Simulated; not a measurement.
## ²⁰⁹Bi nuclear quadrupole resonance in Na3BiO3

Cell: a Materials Project structure (computed, not necessarily an observed phase), taken as it stands.

Space group I-43m (No. 217); a = 9.5927 Å.

| site | Wyckoff | site symmetry | x | y | z |
| --- | --- | --- | --- | --- | --- |
| Na | 24g | ..m | 0.5980 | 0.1232 | 0.1232 |
| Bi | 8c | .3m | 0.3582 | 0.6418 | 0.3582 |
| O | 24g | ..m | 0.1282 | 0.3574 | 0.1282 |

One atom of each set is listed; the run and its k-mesh use a cell of 28 atoms with edges of 8.31, 8.31, 8.31 Å.

Computed with an electronic-structure code: DFT, r2SCAN, plane waves and PAW, scalar-relativistic, 500 eV cutoff, Γ-centred 4×4×4 k-points, Fermi–Dirac smearing 0.02 eV.

²⁰⁹Bi: I = 9/2, Q = -516.0 mb (year-2017 value). Static lattice, zero field.

Problem. Predict the zero-field ²⁰⁹Bi lines of each site.

Solution. For I = 9/2 and η = 0 the lines are |C_Q|/24 times 1, 2, 3 and 4; η shifts the lowest up most.

```csv
site,atoms,V_zz (10²¹ V/m²),C_Q (MHz),η,line frequencies (MHz)
Bi,4,-40.7,508,0.00,"21.2, 42.3, 63.5, 84.6"
```

An axis of threefold or higher order runs through Bi, so V_zz lies along it and η is zero.

The largest force is 0.4 eV/Å, so the atoms aren't at the calculated equilibrium and relaxing them would move these values. Spin–orbit coupling is left out, which by the program's warning shifts gradients at and beside heavy atoms such as Bi by some per cent, and by up to a factor of two. Newer work puts Q(²⁰⁹Bi) near −420 mb, which would lower these couplings by about a fifth.

Time and hardware: the run behind this (28 atoms in its input) took 2.6 min (wall time) on one thread of Arm Neoverse V1. Command: `dft run input.yaml --threads 1 --pin off --max-ram 2560MiB --backend cpu --events-out ev --progress --plain --runs-dir out`. The host was shared, and the program was a development build.
